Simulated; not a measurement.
Crystal: EuAl2Ge2.

```
Eu Ge Al
1.0
     4.21400    0.00000    0.00000
    -2.10700    3.64943    0.00000
     0.00000    0.00000    7.32000
Eu Ge Al
1 2 2
Cartesian
  0.0000 0.0000 0.0000
  2.1070 1.2165 5.3553
  0.0000 2.4330 1.9647
  2.1070 1.2165 2.6476
  0.0000 2.4330 4.6724
```

| Quantity | Value |
| --- | --- |
| Program | unnamed code |
| Task | relaxation of cell and atoms |
| Functional | revPBE |
| Dispersion | D3(BJ) |
| Potentials or basis | built-in PAW |
| Cutoff | 420 eV (not typed: the program's choice for these potentials) |
| k mesh | 7 × 7 × 4 |
| Occupations | fermi-dirac, width 0.05 eV |
| Spin | collinear spin, ferromagnetic start |
| Starting moments | [7.0, 0.0, 0.0, 0.0, 0.0] μB |

At the start: volume 22.51 Å³/atom.

Problem. How do energy, volume and symmetry change on relaxing?

Solution. It ends after 5 steps and the volume is 21.15 Å³/atom (-6.1 %); space group P-3m1 (No. 164, to 0.05 Å); moment 6.84 μB per cell.

The path:
```csv
step,energy change (eV),largest force (eV/Å),volume (Å³)
1,0.0000,0.3981,112.57
2,-0.1329,0.0785,104.51
3,-0.1367,0.0395,105.88
4,-0.1370,0.0021,105.73
5,-0.1351,0.0021,105.73
```

Final structure:
```
Eu Ge Al
1.0
     4.18517    0.00000    0.00000
    -2.09258    3.62446    0.00000
     0.00000    0.00000    6.96999
Eu Ge Al
1 2 2
Direct
  0.00000 0.00000 0.00000
  0.66667 0.33333 0.73960
  0.33333 0.66667 0.26040
  0.66667 0.33333 0.36829
  0.33333 0.66667 0.63171
```

Caveat: the plane-wave basis is chosen anew once the cell has moved, so the energies of steps on either side of that aren't comparable; without U or exact exchange the f levels are misplaced, which can close gaps and shift moments and volumes; the PAW data sets come from PBE, with cores solved anew for the run's functional, which leaves a small shift of forces and pressure.

Timing: the revPBE+D3(BJ) cell relaxation behind this (5 atoms in its input) took 42 s (wall time) on 2 threads of Intel Xeon Platinum 8488C (Sapphire Rapids), with a peak memory of 0.59 GiB. Command: `dft run input.yaml --threads 2 --pin off --max-ram 5632MiB --backend cpu --events-out ev --progress --plain --runs-dir out`. The host was shared with other jobs. The program was a development build.
